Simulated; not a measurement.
# K3CoN6O12 and a variant

Base: a structure deposited in the COD, its atoms then relaxed with PBE in this cell.

```
K Co N O
1.0
     0.00000    5.23000    5.23000
     5.23000    0.00000    5.23000
     5.23000    5.23000    0.00000
K Co N O
3 1 6 12
Direct
  0.25000 0.25000 0.25000
  0.75000 0.75000 0.75000
  0.50000 0.50000 0.50000
  0.00000 0.00000 0.00000
  0.81402 0.18598 0.18598
  0.18598 0.81402 0.81402
  0.18598 0.81402 0.18598
  0.81402 0.18598 0.81402
  0.18598 0.18598 0.81402
  0.81402 0.81402 0.18598
  0.34857 0.85738 0.14262
  0.85738 0.34857 0.65143
  0.65143 0.14262 0.85738
  0.14262 0.65143 0.34857
  0.14262 0.34857 0.85738
  0.65143 0.85738 0.34857
  0.85738 0.65143 0.14262
  0.34857 0.14262 0.65143
  0.85738 0.14262 0.34857
  0.34857 0.65143 0.85738
  0.14262 0.85738 0.65143
  0.65143 0.34857 0.14262
```

Atoms are numbered from 1 in the order listed; like atoms form one site, named after its first atom.

The numbers come from a DFT calculation (PBE, plane waves and PAW, scalar-relativistic, collinear spin, 420 eV cutoff, Γ-centred 4×4×4 k-points, Fermi–Dirac smearing 0.02 eV). Start moments as typed (μB): 4 on each Co, none on the rest. The program fits them to the shells of the files, so those used differ somewhat.

Task: Variant: xy engineering shear strain of +3 %, ions at fixed fractional positions. What happens to the gradients (10²¹ V/m²)?

Result: 

```tsv
site	atoms	V_zz base	η base	V_zz variant	η variant
K1	1, 2	0.00	–	-0.076	0.78
K3	3	0.00	–	-0.15	0.87
Co	4	0.00	–	0.41	0.93
N5	5, 6	-7.01	0.15	-7.01	0.15
N7	7, 8, 9, 10	-7.01	0.15	-7.00	0.15
O11	11, 12, 13, 14, 15, …	-19.98	0.66	-19.98	0.66
O19	19, 21	-19.98	0.66	-20.1	0.71
O20	20, 22	-19.98	0.66	-19.84	0.60
```

The largest change of V_zz is on Co, from 0.00 to 0.41. The whole tensor moves most on O20, by 0.94 along its most changed direction. In per cent, |V_zz| changes by 0 on N, -1 to +1 on O (all sites that start above 0.5). The number of symmetry-distinct sites goes from 5 to 10.

The start moments die out, and the run ends without spin.
For the variant: With these PAW files V_zz is typically within 2 to 3 % of all-electron values, but misses above 10 % occur on Co. The atoms aren't relaxed in the changed cell (largest force 1.0 eV/Å).

Cost: of two timed runs behind this (inputs of 22 atoms), the shorter took 3 min of wall time and the longer 4.8 min, on one thread of Intel Xeon Platinum 8488C (Sapphire Rapids). Launch command: `dft run input.yaml --threads 1 --pin off --max-ram 3072MiB --backend cpu --events-out ev --progress --plain --runs-dir out`. The hosts were shared with other jobs. The program was a development build.
